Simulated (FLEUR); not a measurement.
The system is CrSBr.

```
Br Cr S
1.0
     3.54046    0.00000    0.00000
     0.00000    4.75547    0.00000
     0.00000    0.00000    8.39404
Br Cr S
2 2 2
Cartesian
  1.7702 2.3777 2.8040
  0.0000 0.0000 5.5901
  0.0000 2.3777 1.0178
  1.7702 0.0000 7.3762
  0.0000 0.0000 0.5918
  1.7702 2.3777 7.8023
```

The cell is a database's computed one.

Base run:

```yaml
Program: FLEUR MaX-R8.1 (later development tree)
Functional: PBEsol
Potentials_or_basis: all-electron
Basis: FLAPW
Kmax: 5 1/bohr
k_mesh: 8 × 6 × 3
Occupations: fermi-dirac, width 0.05 eV
Spin: collinear spin, ferromagnetic start
Starting_moments: "[0.0, 0.0, 3.001, 3.001, 0.0, 0.0] μB"
```

Its results: band gap on the k mesh 0.30 eV, direct; net moment 6.00 μB per cell; site moments Br +0.01; Cr +2.82; S -0.10 μB.

Question: The run is repeated on the same cell with these changes: functional from PBEsol to r2SCAN. What comes out?

Answer: Band gap on the k mesh 0.98 eV, indirect (least direct gap 0.98 eV); net moment 6.00 μB per cell; site moments Br -0.00; Cr +2.90; S -0.11 μB.

r2SCAN gives the wider gap, since meta-GGAs in the generalised Kohn-Sham scheme recover part of the derivative discontinuity.

Caveats: only a ferromagnetic start was run, and an antiferromagnetic order may lie lower in energy; the meta-GGA is that of a development version, with a GGA for the radial functions and cores and without core tails (some runs).

Not every run made on this cell is shown here.

Wall-clock times with 6 atoms in the input: PBEsol band structure, 34 min on 4 MPI ranks of Arm Neoverse V1; r2SCAN band structure, 49 min on 4 MPI ranks of Intel Xeon Platinum 8375C (Ice Lake). Launch command: `inpgen -f crystal.txt -profile fastHighL; mpirun -n 4 fleur_MPI -pe_per_kpt 1; mpirun -n 4 fleur_MPI -pe_per_kpt 1 (bands)`. The times give a sense of scale, and aren't a controlled comparison. The hosts were shared with other jobs.
